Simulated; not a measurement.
# Ba₈H₇I₈: nudged elastic band, vacancy jump

All numbers below come from an electronic-structure code, DFT PBEsol, scalar-relativistic, plane waves, PAW. Cutoff 420 eV, Γ-centred 4×4×4 k-points, Gaussian smearing of 0.05 eV. Spin–orbit coupling is left out, which matters for the heavy elements here. No spin polarisation.

5 inner image(s), climbing immediate, force tolerance 0.05 eV/Å, at most 60 iterations, fixed cell. The cell carries a charge of +1 e on a uniform background, with no finite-size correction, so the barrier is rough in so small a cell.

Time: 24 min on 4 threads of Arm Neoverse V2, on a shared host, peak memory 8.7 GiB.

Command:
```bash
dft run input.yaml --threads 4 --pin off --max-ram 9216MiB --backend cpu --events-out ev --progress --plain --runs-dir out
```

Input:
```yaml
crystal:
  lattice:
    - [0.0, 9.3316605522, 0.0]
    - [-9.3316605522, 0.0, 0.0]
    - [4.6658302761, -4.6658302761, 7.5497998401]
  atoms:
    - { symbol: Ba, position: [0.3551440861, 0.5901320236, 0.1802640472] }
    - { symbol: Ba, position: [0.8251199612, 0.5901320236, 0.1802640472] }
    - { symbol: Ba, position: [0.3375465309, 0.0870164433, 0.1740328866] }
    - { symbol: Ba, position: [0.8364863557, 0.0870164433, 0.1740328866] }
    - { symbol: Ba, position: [0.4129835567, 0.6635136443, 0.8259671134] }
    - { symbol: Ba, position: [0.9098679764, 0.6748800388, 0.8197359528] }
    - { symbol: Ba, position: [0.4129835567, 0.1624534691, 0.8259671134] }
    - { symbol: Ba, position: [0.9098679764, 0.1448559139, 0.8197359528] }
    - { symbol: H, position: [0.4999257074, 0.4999257074, -0.0001485852] }
    - { symbol: H, position: [7.42926e-05, 7.42926e-05, 0.0001485852] }
    - { symbol: H, position: [0.5, 0.0, 0.0] }
    - { symbol: H, position: [0.2491965239, 0.2508034761, 0.0] }
    - { symbol: H, position: [0.7508034761, 0.2508034761, 0.0] }
    - { symbol: H, position: [0.2491965239, 0.7491965239, 0.0] }
    - { symbol: H, position: [0.7508034761, 0.7491965239, 0.0] }
    - { symbol: I, position: [0.5755870784, 0.8285911543, 0.6571823087] }
    - { symbol: I, position: [0.0815952303, 0.8285911543, 0.6571823087] }
    - { symbol: I, position: [0.5986772777, 0.3387955836, 0.6775911672] }
    - { symbol: I, position: [0.0789138895, 0.3387955836, 0.6775911672] }
    - { symbol: I, position: [0.1612044164, 0.4210861105, 0.3224088328] }
    - { symbol: I, position: [0.6714088457, 0.4184047697, 0.3428176913] }
    - { symbol: I, position: [0.1612044164, 0.9013227223, 0.3224088328] }
    - { symbol: I, position: [0.6714088457, 0.9244129216, 0.3428176913] }
total_charge: 1
basis:
  ecutwfc: 420
kpoints:
  mp_grid: { grid: [4, 4, 4] }
hamiltonian:
  xc: pbesol
scf:
  occupations: { method: gaussian, width: 0.05 }
output:
  forces: true
neb:
  images: 5
  f_tol: 0.05
  max_iterations: 60
  order_check: false
  final_atoms:
    - { symbol: Ba, position: [0.3401317978, 0.6051446944, 0.1802635956] }
    - { symbol: Ba, position: [0.8370178793, 0.5875476919, 0.1740357585] }
    - { symbol: Ba, position: [0.3401317978, 0.0751189012, 0.1802635956] }
    - { symbol: Ba, position: [0.8370178793, 0.0864880666, 0.1740357585] }
    - { symbol: Ba, position: [0.4135119334, 0.6629821207, 0.8259642415] }
    - { symbol: Ba, position: [0.9124523081, 0.6629821207, 0.8259642415] }
    - { symbol: Ba, position: [0.4248810988, 0.1598682022, 0.8197364044] }
    - { symbol: Ba, position: [0.8948553056, 0.1598682022, 0.8197364044] }
    - { symbol: H, position: [0.4991978399, 0.4991978399, 0.0] }
    - { symbol: H, position: [0.0008021601, 0.0008021601, 0.0] }
    - { symbol: H, position: [0.4991978399, 0.0008021601, 0.0] }
    - { symbol: H, position: [0.0008021601, 0.4991978399, 0.0] }
    - { symbol: H, position: [0.7500752572, 0.2500752572, 0.0001505145] }
    - { symbol: H, position: [0.2499247428, 0.7499247428, -0.0001505145] }
    - { symbol: H, position: [0.75, 0.75, 0.0] }
    - { symbol: I, position: [0.5785911362, 0.8255865368, 0.6571822724] }
    - { symbol: I, position: [0.0887959443, 0.8486786278, 0.6775918887] }
    - { symbol: I, position: [0.5785911362, 0.3315957356, 0.6571822724] }
    - { symbol: I, position: [0.0887959443, 0.3289132609, 0.6775918887] }
    - { symbol: I, position: [0.1710867391, 0.4112040557, 0.3224081113] }
    - { symbol: I, position: [0.6513213722, 0.4112040557, 0.3224081113] }
    - { symbol: I, position: [0.1684042644, 0.9214088638, 0.3428177276] }
    - { symbol: I, position: [0.6744134632, 0.9214088638, 0.3428177276] }
  climbing: immediate
```

Output (its end):
```
...
End of that report.
this run last wrote the band of iteration 2 to <dir>
Error: SIGTERM received: cancelled by the caller after 6 completed SCF iterations
```

The calculation hadn't finished when its time ran out.

Last band, not converged:

| image | s (Å) | ΔE (eV) |
| --- | --- | --- |
| 0 | 0.000 | 0.000 |
| 1 | 0.576 | 0.228 |
| 2 | 1.152 | 0.689 |
| 3 | 1.728 | 0.897 |
| 4 | 2.304 | 0.689 |
| 5 | 2.879 | 0.228 |
| 6 | 3.455 | 0.000 |

Highest image over the start 0.897 eV, over the end 0.897 eV. The order of the saddle wasn't checked, and a path that keeps a symmetry can read too high.

By iteration:

```csv
iteration,largest band force component (eV/Å),highest image (eV)
1,0.546,1.093
2,0.404,0.897
```

Images of the last band (Å, true forces in eV/Å):

```xyz
23
Lattice="0.000 9.332 0.000 -9.332 0.000 0.000 4.666 -4.666 7.550" Properties=species:S:1:pos:R:3:forces:R:3 pbc="T T T" image=0 dE_eV=0.0000
Ba   -4.666    2.473    1.361    0.000    0.006    0.002
Ba   -4.666    6.859    1.361    0.000   -0.006    0.002
Ba    0.000    2.338    1.314    0.000   -0.003    0.004
Ba    0.000    6.994    1.314    0.000    0.003    0.004
Ba   -2.338    0.000    6.236    0.003    0.000   -0.004
Ba   -2.473    4.666    6.189   -0.006    0.000   -0.002
Ba    2.338    0.000    6.236   -0.003    0.000   -0.004
Ba    2.473    4.666    6.189    0.006    0.000   -0.002
H    -4.666    4.666   -0.001    0.000    0.000    0.010
H     0.000    0.000    0.001    0.000    0.000   -0.010
H     0.000    4.666    0.000    0.000    0.000    0.000
H    -2.340    2.325    0.000    0.012    0.012    0.000
H    -2.340    7.006    0.000    0.012   -0.012    0.000
H    -6.991    2.325    0.000   -0.012    0.012    0.000
H    -6.991    7.006    0.000   -0.012   -0.012    0.000
I    -4.666    2.305    4.962    0.000    0.010    0.001
I    -4.666   -2.305    4.962    0.000   -0.010    0.001
I     0.000    2.425    5.116    0.000    0.007    0.001
I     0.000   -2.425    5.116    0.000   -0.007    0.001
I    -2.425    0.000    2.434   -0.007    0.000   -0.001
I    -2.305    4.666    2.588   -0.010    0.000   -0.001
I    -6.907    0.000    2.434    0.007    0.000   -0.001
I    -7.027    4.666    2.588    0.010    0.000   -0.001
23
Lattice="0.000 9.332 0.000 -9.332 0.000 0.000 4.666 -4.666 7.550" Properties=species:S:1:pos:R:3:forces:R:3 pbc="T T T" image=1 dE_eV=0.2283
Ba   -4.756    2.469    1.445    0.217   -0.096   -0.132
Ba   -4.634    6.855    1.391   -0.050    0.103   -0.019
Ba    0.011    2.304    1.326   -0.200    0.015   -0.103
Ba   -0.008    7.025    1.315    0.011   -0.075   -0.040
Ba   -2.306   -0.008    6.234   -0.075    0.011    0.040
Ba   -2.476    4.698    6.159    0.103   -0.050    0.019
Ba    2.304    0.011    6.223    0.015   -0.200    0.103
Ba    2.469    4.576    6.104   -0.096    0.217    0.132
H    -4.645    4.686    0.007   -0.041   -0.054    0.030
H     0.021    0.021   -0.007   -0.054   -0.041   -0.030
H    -0.015    4.651    0.000    0.000    0.000    0.000
H    -2.705    1.961    0.000    0.408    0.408    0.000
H    -2.337    6.984    0.001   -0.011    0.000   -0.027
H    -7.014    2.329   -0.001    0.000   -0.011    0.027
H    -6.952    7.046    0.000   -0.032   -0.032    0.000
I    -4.610    2.277    4.985   -0.070   -0.008   -0.026
I    -4.697   -2.299    5.010   -0.012   -0.017   -0.048
I    -0.015    2.416    5.084    0.000   -0.011   -0.017
I    -0.015   -2.396    5.035   -0.022   -0.054   -0.013
I    -2.396   -0.015    2.514   -0.054   -0.022    0.013
I    -2.299    4.635    2.539   -0.017   -0.012    0.048
I    -6.915   -0.015    2.465   -0.011    0.000    0.017
I    -7.054    4.722    2.565   -0.008   -0.070    0.026
23
Lattice="0.000 9.332 0.000 -9.332 0.000 0.000 4.666 -4.666 7.550" Properties=species:S:1:pos:R:3:forces:R:3 pbc="T T T" image=2 dE_eV=0.6891
Ba   -4.816    2.478    1.524    0.382   -0.224   -0.264
Ba   -4.629    6.860    1.395   -0.003    0.190   -0.020
Ba    0.073    2.299    1.360   -0.341   -0.033   -0.125
Ba   -0.020    7.031    1.330   -0.020   -0.033   -0.059
Ba   -2.300   -0.020    6.219   -0.033   -0.020    0.059
Ba   -2.472    4.703    6.155    0.190   -0.003    0.020
Ba    2.299    0.073    6.190   -0.033   -0.341    0.125
Ba    2.478    4.515    6.026   -0.224    0.382    0.264
H    -4.639    4.691   -0.001   -0.041   -0.042    0.046
H     0.025    0.027    0.001   -0.042   -0.041   -0.046
H    -0.028    4.638    0.000    0.008    0.008    0.000
H    -3.091    1.575    0.000    0.400    0.400    0.000
H    -2.347    6.981    0.005   -0.005   -0.001   -0.047
H    -7.016    2.319   -0.005   -0.001   -0.005    0.047
H    -6.949    7.048    0.000   -0.021   -0.021    0.000
I    -4.586    2.261    4.994   -0.020   -0.036   -0.011
I    -4.718   -2.299    5.039   -0.031   -0.012   -0.052
I    -0.027    2.409    5.067   -0.025   -0.006   -0.036
I    -0.008   -2.369    4.969   -0.040   -0.046   -0.067
I    -2.369   -0.008    2.581   -0.046   -0.040    0.067
I    -2.299    4.613    2.511   -0.012   -0.031    0.052
I    -6.922   -0.027    2.483   -0.006   -0.025    0.036
I    -7.071    4.746    2.556   -0.036   -0.020    0.011
23
Lattice="0.000 9.332 0.000 -9.332 0.000 0.000 4.666 -4.666 7.550" Properties=species:S:1:pos:R:3:forces:R:3 pbc="T T T" image=3 dE_eV=0.8966
Ba   -4.812    2.479    1.528    0.257   -0.257   -0.176
Ba   -4.635    6.885    1.380    0.037    0.239   -0.055
Ba    0.114    2.302    1.380   -0.240   -0.037   -0.055
Ba   -0.026    7.025    1.335   -0.015    0.015   -0.050
Ba   -2.307   -0.026    6.214    0.015   -0.015    0.050
Ba   -2.447    4.697    6.170    0.239    0.037    0.055
Ba    2.302    0.114    6.170   -0.037   -0.240    0.055
Ba    2.479    4.519    6.022   -0.257    0.257    0.176
H    -4.645    4.683   -0.005   -0.005    0.002    0.045
H     0.017    0.021    0.005    0.002   -0.005   -0.045
H    -0.037    4.629    0.000    0.003    0.003    0.000
H    -3.499    1.166    0.000    0.000    0.000    0.000
H    -2.354    6.982    0.005    0.005   -0.002   -0.045
H    -7.016    2.312   -0.005   -0.002    0.005    0.045
H    -6.962    7.035    0.000   -0.003   -0.003    0.000
I    -4.591    2.258    4.992    0.033   -0.033    0.002
I    -4.731   -2.302    5.053   -0.017    0.010   -0.034
I    -0.031    2.398    5.053   -0.010    0.017   -0.034
I     0.016   -2.349    4.960   -0.023    0.023   -0.134
I    -2.349    0.016    2.590    0.023   -0.023    0.134
I    -2.302    4.600    2.497    0.010   -0.017    0.034
I    -6.933   -0.031    2.497    0.017   -0.010    0.034
I    -7.074    4.741    2.558   -0.033    0.033   -0.002
23
Lattice="0.000 9.332 0.000 -9.332 0.000 0.000 4.666 -4.666 7.550" Properties=species:S:1:pos:R:3:forces:R:3 pbc="T T T" image=4 dE_eV=0.6891
Ba   -4.811    2.483    1.524    0.224   -0.382   -0.264
Ba   -4.632    6.926    1.360    0.033    0.341   -0.125
Ba    0.139    2.296    1.395   -0.190    0.003   -0.020
Ba   -0.033    7.019    1.330    0.033    0.020   -0.059
Ba   -2.313   -0.033    6.219    0.020    0.033    0.059
Ba   -2.406    4.700    6.190    0.341    0.033    0.125
Ba    2.296    0.139    6.155    0.003   -0.190    0.020
Ba    2.483    4.520    6.026   -0.382    0.224    0.264
H    -4.652    4.683   -0.005    0.005    0.001    0.047
H     0.017    0.014    0.005    0.001    0.005   -0.047
H    -0.049    4.617    0.000    0.021    0.021    0.000
H    -3.908    0.758    0.000   -0.400   -0.400    0.000
H    -2.360    6.973    0.001    0.041    0.042   -0.046
H    -7.024    2.306   -0.001    0.042    0.041    0.046
H    -6.971    7.027    0.000   -0.008   -0.008    0.000
I    -4.594    2.253    4.994    0.036    0.020   -0.011
I    -4.742   -2.306    5.067    0.006    0.025   -0.036
I    -0.034    2.385    5.039    0.012    0.031   -0.052
I     0.036   -2.325    4.969    0.046    0.040   -0.067
I    -2.325    0.036    2.581    0.040    0.046    0.067
I    -2.306    4.590    2.483    0.025    0.006    0.036
I    -6.946   -0.034    2.511    0.031    0.012    0.052
I    -7.079    4.738    2.556    0.020    0.036    0.011
23
Lattice="0.000 9.332 0.000 -9.332 0.000 0.000 4.666 -4.666 7.550" Properties=species:S:1:pos:R:3:forces:R:3 pbc="T T T" image=5 dE_eV=0.2283
Ba   -4.802    2.423    1.445    0.096   -0.217   -0.132
Ba   -4.637    6.988    1.326   -0.015    0.200   -0.103
Ba    0.143    2.301    1.391   -0.103    0.050   -0.019
Ba   -0.026    7.006    1.315    0.075   -0.011   -0.040
Ba   -2.325   -0.026    6.234   -0.011    0.075    0.040
Ba   -2.343    4.694    6.223    0.200   -0.015    0.103
Ba    2.301    0.143    6.159    0.050   -0.103    0.019
Ba    2.423    4.530    6.104   -0.217    0.096    0.132
H    -4.662    4.681   -0.001    0.011    0.000    0.027
H     0.015    0.004    0.001    0.000    0.011   -0.027
H    -0.047    4.619    0.000    0.032    0.032    0.000
H    -4.294    0.372    0.000   -0.408   -0.408    0.000
H    -2.354    6.978   -0.007    0.041    0.054   -0.030
H    -7.019    2.312    0.007    0.054    0.041    0.030
H    -6.984    7.014    0.000    0.000    0.000    0.000
I    -4.610    2.277    4.985    0.008    0.070   -0.026
I    -4.749   -2.318    5.084    0.011    0.000   -0.017
I    -0.034    2.364    5.010    0.017    0.012   -0.048
I     0.063   -2.318    5.035    0.054    0.022   -0.013
I    -2.318    0.063    2.514    0.022    0.054    0.013
I    -2.318    4.582    2.465    0.000    0.011    0.017
I    -6.968   -0.034    2.539    0.012    0.017    0.048
I    -7.055    4.721    2.565    0.070    0.008    0.026
23
Lattice="0.000 9.332 0.000 -9.332 0.000 0.000 4.666 -4.666 7.550" Properties=species:S:1:pos:R:3:forces:R:3 pbc="T T T" image=6 dE_eV=0.0000
Ba   -4.806    2.333    1.361   -0.006    0.000    0.002
Ba   -4.671    6.999    1.314    0.003    0.000    0.004
Ba    0.140    2.333    1.361    0.006    0.000    0.002
Ba    0.005    6.999    1.314   -0.003    0.000    0.004
Ba   -2.333    0.005    6.236    0.000   -0.003   -0.004
Ba   -2.333    4.661    6.236    0.000    0.003   -0.004
Ba    2.333    0.140    6.189    0.000    0.006   -0.002
Ba    2.333    4.526    6.189    0.000   -0.006   -0.002
H    -4.658    4.658    0.000   -0.012    0.012    0.000
H    -0.007    0.007    0.000    0.012   -0.012    0.000
H    -0.007    4.658    0.000    0.012    0.012    0.000
H    -4.658    0.007    0.000   -0.012   -0.012    0.000
H    -2.333    6.999    0.001    0.000    0.000   -0.010
H    -6.999    2.333   -0.001    0.000    0.000    0.010
H    -6.999    6.999    0.000    0.000    0.000    0.000
I    -4.638    2.333    4.962   -0.010    0.000    0.001
I    -4.758   -2.333    5.116   -0.007    0.000    0.001
I    -0.028    2.333    4.962    0.010    0.000    0.001
I     0.092   -2.333    5.116    0.007    0.000    0.001
I    -2.333    0.092    2.434    0.000    0.007   -0.001
I    -2.333    4.574    2.434    0.000   -0.007   -0.001
I    -6.999   -0.028    2.588    0.000    0.010   -0.001
I    -6.999    4.694    2.588    0.000   -0.010   -0.001
```